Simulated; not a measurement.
Method: DFT PBE, scalar-relativistic, plane waves, PAW. All cells share a 420 eV cutoff and Γ-centred k meshes spaced at most about 0.3 Å⁻¹ (about 0.25 or finer for metals, 2π included). Collinear spin in cells that started with moments and kept them past the coarse steps, no spin elsewhere.

All energies are static (0 K, no zero-point motion).

Compare these two cells of MnGe, each relaxed at this level.

A. (site moments Mn 2.1 (×4) μB)

```cif
data_structure
_symmetry_space_group_name_H-M 'P2_13'
_symmetry_Int_Tables_number 198
_cell_length_a 4.7576
_cell_length_b 4.7576
_cell_length_c 4.7576
_cell_angle_alpha 90.000
_cell_angle_beta 90.000
_cell_angle_gamma 90.000
_cell_volume 107.69
loop_
_atom_site_label
_atom_site_type_symbol
_atom_site_symmetry_multiplicity
_atom_site_Wyckoff_symbol
_atom_site_fract_x
_atom_site_fract_y
_atom_site_fract_z
_atom_site_occupancy
Mn1 Mn 4 a 0.13648 0.63648 0.86352 1
Ge1 Ge 4 a 0.84287 0.34287 0.15713 1
```

B. (site moments Mn 2.1 μB)

```cif
data_structure
_symmetry_space_group_name_H-M 'P-6m2'
_symmetry_Int_Tables_number 187
_cell_length_a 2.9221
_cell_length_b 2.9221
_cell_length_c 3.7260
_cell_angle_alpha 90.000
_cell_angle_beta 90.000
_cell_angle_gamma 120.000
_cell_volume 27.55
loop_
_atom_site_label
_atom_site_type_symbol
_atom_site_symmetry_multiplicity
_atom_site_Wyckoff_symbol
_atom_site_fract_x
_atom_site_fract_y
_atom_site_fract_z
_atom_site_occupancy
Mn1 Mn 1 a 0.00000 0.00000 0.00000 1
Ge1 Ge 1 f 0.66667 0.33333 0.50000 1
```

Problem. Which would you expect to be lower, and how large is the difference?

Solution. A is lower, by 137 meV/atom. A has the FeSi (B20) type, space group P2_13 (No. 198), 13.5 Å³/atom and no gap on its mesh; B has the tungsten carbide type, space group P-6m2 (No. 187), 13.8 Å³/atom and no gap. Counting Ge atoms around Mn (those within 1.25 times the shortest such distance or 1.15 times the sum of covalent radii), A has Mn 7 and B has Mn 6. In A, around Mn lie 4 Ge at 2.42–2.48 Å, 3 Ge at 2.67 Å and 6 Mn at 2.92 Å; around Ge lie 4 Mn at 2.42–2.48 Å, 3 Mn at 2.67 Å and 6 Ge at 2.95 Å. In B, around Mn lie 6 Ge at 2.51 Å and 6 Mn at 2.92 Å; around Ge lie 6 Mn at 2.51 Å and 6 Ge at 2.92 Å. Origin: A is a Materials Project cell, relaxed; B was invented.

The magnetic state reached may not be the lowest. Cells relaxed within their symmetry can be saddle points. Some types were kept out of the candidates beforehand, so the set may lack a known form.

Time and hardware: of two of the runs behind this (PBE cell relaxation; inputs of 2 to 8 atoms), the shorter took 4.9 min of wall time and the longer 8.7 min, on one thread of Intel Xeon at 2.7 GHz. Launch command: `dft run input.yaml --threads 1 --pin off --max-ram 2560MiB --backend cpu --events-out ev --progress --plain --runs-dir out`. The hosts were shared, so the times are rough. The program was a development build.
